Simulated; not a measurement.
**Charge transition levels of the Ni on the Ga site in AlGaP$_{2}$, term by term**

The calculation used DFT PBE, scalar-relativistic, plane waves, PAW. (420 eV cutoff, 2×2×2 k-mesh, shifted by half a step, Gaussian smearing of 0.01 eV, collinear spin)

Host crystal, relaxed:

```
CELL_PARAMETERS angstrom
3.89608 0.00000 0.00000
0.00000 3.89608 0.00000
0.00000 0.00000 5.50200
ATOMIC_POSITIONS crystal
Al 0.50000 0.50000 0.50000
Ga 0.00000 0.00000 0.00000
P 0.00000 0.50000 0.25116
P 0.50000 0.00000 0.74884
```

The Ni on the Ga site was set at (0.000, 0.000, 0.000) of the host cell, in a supercell of 32 sites (668 Å³), relaxed at fixed cell in each charge q, from a start with the atoms near it displaced at random. The host's Kohn–Sham gap is 1.63 eV and its static dielectric constant 11.6 (mean). For each charge: the supercell's free energy over the neutral one with q electrons exchanged at the valence band top, F(q) − F(0) + qE_v; the image-charge term; and the term that aligns the potential far from the defect with the host's.

| q | F(q) − F(0) + qE_v (eV) | image charge (eV) | alignment (eV) |
| --- | --- | --- | --- |
| +1 | 0.046 | 0.205 | -0.063 |
| 0 | 0.000 | 0.000 | 0.000 |
| -1 | 0.356 | 0.205 | 0.021 |

Question: Add the terms and find the levels between neighbouring charges, ε(q/q′) = [A(q′) − A(q)]/(q − q′), with and without the two corrections.

Answer: A(q): 0.189 eV for +1, 0.000 eV for 0, 0.581 eV for -1.
```json
{"level": "(+1/0)", "corrected (eV over E_v)": "-0.19", "uncorrected (eV)": "-0.05"}
{"level": "(0/-1)", "corrected (eV over E_v)": "0.58", "uncorrected (eV)": "0.36"}
```

As a check, a point charge in a simple cubic cell of this volume has q²αe²/(2εL) = 0.202 q² eV (e² = 14.40 eV Å, α = 2.837, L = 8.74 Å); the shape of the real cell can change it somewhat. The term grows as q², so it pushes donor levels down and acceptor levels up. The program doubts the alignment for q = +1, -1, so levels beside it are uncertain by about that term.

Question: Which of these charges is lowest with the Fermi level at the valence band top, at mid-gap and at the conduction band bottom?

Answer: The line A(q) + qE_F that lies lowest gives the charge: 0 at E_F = 0.00 eV, -1 at E_F = 0.82 eV, -1 at E_F = 1.63 eV. (+1/0) falls outside this Kohn–Sham gap, so the change of charge isn't reached within it; the real gap is usually wider and may hold a localised level, while a level that comes from a carrier in the host's bands only marks the band edge and moves with it. In charge +1, -1 the cell has partly filled levels, from a carrier spread over the host's bands, a defect level that the small cell broadens into a band, or a degenerate defect level, so the levels beside it are doubtful. In charge +1 the extra carrier may sit in the host's bands, sampled away from their edge; a term of -0.19 eV would put the level beside it at that edge (it also undoes corrections that don't apply to a spread carrier) and isn't included above. Charges beyond those computed could lie lower near the band edges.

Question: The neutral defect forms at 1.95 eV with atoms taken from and returned to the elements. What are the formation energies at those three Fermi levels, and what share of sites would hold the defect at 1200 K with E_F at mid-gap, if the host still stood at that temperature?

Answer: E_f = E_f(0) + A(q) + qE_F = 1.95, 1.71, 0.90 eV. In the dilute limit the share is exp(−E_f/k_BT) = exp(−1.712/0.1034) = 6.4×10⁻⁸, leaving out degeneracy and vibrational entropy. Both elements stand at their elemental potentials, a limit that the host or competing compounds often put out of reach. The small cell and the narrow Kohn–Sham gap leave errors of tenths of an eV or more, which change the share by orders of magnitude.

Run times: 8 of the runs behind this took 1.9 s to 4.1 min of wall time each (median 22 s), on 1 to 4 threads of Arm Neoverse V2 (where recorded). For example: PBE single point, 7.1 s on 4 threads; PBE relaxation (3 runs), 2.7 to 4.1 min each on 4 threads. Launch command of the longest: `dft run input.yaml --threads 4 --pin off --max-ram 10240MiB --backend cpu --events-out ev --progress --plain --runs-dir out`. Each time covers all that its run computed. Some machines were shared, and the program was a development build.
